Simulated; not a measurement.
**TlCl (Cmcm), zone-centre modes**

Theory: DFT PBEsol, scalar-relativistic, plane waves, PAW. Cutoff 420 eV, Γ-centred 8×8×4 k-points, Gaussian smearing of 0.05 eV. Spin–orbit coupling is left out, which can shift energies with elements as heavy as these. No spin polarisation.

The starting cell (relaxed at this level; this form isn't the usual structure):

```
CELL_PARAMETERS angstrom
-4.20736 0.00000 0.00000
2.10368 -5.96243 0.00000
0.00000 0.00000 9.28353
ATOMIC_POSITIONS crystal
Tl 0.38753 0.77507 0.37500
Tl 0.38753 0.77507 0.87500
Tl 0.61247 0.22493 0.12500
Tl 0.61247 0.22493 0.62500
Cl 0.85934 0.71868 0.12500
Cl 0.85934 0.71868 0.62500
Cl 0.14066 0.28132 0.37500
Cl 0.14066 0.28132 0.87500
```

Harmonic modes by finite displacements of 0.02 Å, without the LO–TO term. The cell doubles the primitive one, so its zone centre also holds the primitive cell's point q = (0, 0, 1/2).

Question: At this geometry, is the structure stable against these modes?

Answer: Yes: no mode is imaginary beyond 10 cm⁻¹, and only the three translations lie near zero.

Question: List the wavenumbers in cm⁻¹.

Answer: 0, 0, 0, 22, 29, 29, 36, 36, 39, 54, 61, 61, 74, 78, 94, 94, 95, 102, 102, 111, 113, 113, 148, 148.

Cost: 1 run of about 6 core-minutes, on Arm Neoverse V2 (shared hosts).